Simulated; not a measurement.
Ge: computed properties

The calculation used an electronic-structure code, DFT PBE, scalar-relativistic, plane waves, PAW.

Plane waves to 420 eV, a k mesh through Γ of 14×14×14 on the computed 2-atom cell and Gaussian smearing (0.10 eV); no spin polarisation.

The structure is relaxed at this level of theory with its symmetry kept.

Symmetry: Fd-3m, No. 227, cubic system. Conventional cell: a = 5.761 Å, b = 5.761 Å, c = 5.761 Å, α = 90.00°, β = 90.00°, γ = 90.00°. Around Ge (site symmetry -43m) lie 4 Ge at 2.49 Å.

| Quantity | Value |
| --- | --- |
| Volume per atom | 23.90 Å³ |
| Formation energy from the elements' standard states (uncorrected) | -0.003 eV/atom |
| Kohn–Sham band gap | zero, with almost no states at the Fermi level |
| Density of states at the Fermi level | 0.00 states/eV per cell (so small that it hangs on the mesh: a semimetal, or crossings between mesh points) |
| Löwdin character within 0.5 eV of the Fermi level | Ge 4p 78 %, Ge 4s 20 % |
| Bulk modulus | 59 GPa |
| Its pressure derivative | 4.9 |
| Bader charges (e) | Ge (2 in the cell) 0.00 |

Time and hardware: 7 of the runs behind this (inputs of 2 atoms) needed 1.4 to 33 s of wall time each (median 3.5 s), on 1 to 2 threads of AMD EPYC 9R14 (Zen 4) or Intel Xeon Platinum 8488C (Sapphire Rapids), where recorded. Some hosts were shared, so the times are rough. The program was a development build.
